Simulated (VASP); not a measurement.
# Band structure: mixing far too strong

Each of these inputs has this fault, where another one for the same material works.

| Material | Functional | What happens |
|---|---|---|
| ZnO, P6_3mc (no. 186) | LAK | stops: ERROR FEXCP: supplied Exchange-correletion table is too small, maximal index : 5225 |
| Ag, Fm-3m (no. 225) | MS2 | stops: EDDAV: Call to ZHEGV failed. Returncode = 7 1 8 |
| TiO₂, P4_2/mnm (no. 136) | MS2 | stops: ERROR FEXCP: supplied Exchange-correletion table is too small, maximal index : 4416 |
| W, Fm-3m (no. 225) | PBE | stops: ERROR FEXCP: supplied Exchange-correletion table is too small, maximal index : 4374 |
| SnO, P4/nmm (no. 129) | LDA | not converged after 51 steps |
| Li₂O, Fm-3m (no. 225) | AM05 | stops: ERROR FEXCP: supplied Exchange-correletion table is too small, maximal index : 5280 |
| CsBr, Pm-3m (no. 221) | r2SCAN | stops: ERROR FEXCP: supplied Exchange-correletion table is too small, maximal index : 4674 |
| BaTe, Fm-3m (no. 225) | PBE | stops: ERROR FEXCP: supplied Exchange-correletion table is too small, maximal index : 3942 |

The input for ZnO that works:

INCAR:
```
METAGGA = LAK
ISMEAR = 0
SIGMA = 0.03
LWAVE = F
LCHARG = F
NBANDS = 32
PREC = Accurate
LASPH = T
LREAL = F
ALGO = Normal
EDIFF = 1E-6
NELM = 120
GGA_COMPAT = F
ENCUT = 460
EFERMI = MIDGAP
LMIXTAU = T
```

KPOINTS:
```
Automatic mesh
0
Gamma
  6 6 4
  0 0 0
```

KPOINTS_OPT:
```
path GMKGALHA,LM,KH
12
line-mode
reciprocal
 0.0000000000  0.0000000000  0.0000000000  G
 0.5000000000  0.0000000000  0.0000000000  M

 0.5000000000  0.0000000000  0.0000000000  M
 0.3333333333  0.3333333333  0.0000000000  K

 0.3333333333  0.3333333333  0.0000000000  K
 0.0000000000  0.0000000000  0.0000000000  G

 0.0000000000  0.0000000000  0.0000000000  G
 0.0000000000  0.0000000000  0.5000000000  A

 0.0000000000  0.0000000000  0.5000000000  A
 0.5000000000  0.0000000000  0.5000000000  L

 0.5000000000  0.0000000000  0.5000000000  L
 0.3333333333  0.3333333333  0.5000000000  H

 0.3333333333  0.3333333333  0.5000000000  H
 0.0000000000  0.0000000000  0.5000000000  A

 0.5000000000  0.0000000000  0.5000000000  L
 0.5000000000  0.0000000000  0.0000000000  M

 0.3333333333  0.3333333333  0.0000000000  K
 0.3333333333  0.3333333333  0.5000000000  H
```

POSCAR:
```
ZnO
1.0
    3.2493080000      0.0000000000      0.0000000000
   -1.6246540000      2.8139832727      0.0000000000
    0.0000000000      0.0000000000      5.2057090000
Zn O
2 2
Direct
    0.6666666667      0.3333333333      0.0000000000
    0.3333333333      0.6666666667      0.5000000000
    0.3333333333      0.6666666667      0.8790100000
    0.6666666667      0.3333333333      0.3790100000
```

Commands:
```
cat potpaw_PBE.64/Zn/POTCAR potpaw_PBE.64/O/POTCAR > POTCAR
mpirun -np 1 vasp_std > vasp.out
```

Changes against the working input:
```
+ IMIX = 1
+ AMIX = 2.0
+ BMIX = 0.0001
```

The faulty run was also given a lower NELM, to keep it short.

Cost: 24 timed runs behind this (8 unconverged or failed) lasted 4.8 s to 99 min of wall time each (median 87 s), on 1 to 2 MPI ranks of various AMD EPYC and Intel Xeon processors. For example: PBE band structure (2 runs), 9.9 to 25 s each on one MPI rank; r2SCAN band structure (2 atoms), 55 s on one MPI rank; MS2 band structure (2 runs), 39 s to 3.4 min each on 1 to 2 MPI ranks; AM05 relaxation (3 atoms), 13 min on one MPI rank; MS2 relaxation (2 runs), 39 to 85 min each on 1 to 2 MPI ranks; LAK relaxation (4 atoms), 99 min on one MPI rank. The times give a sense of scale, and aren't a controlled comparison. The hosts were shared, so the times are rough.
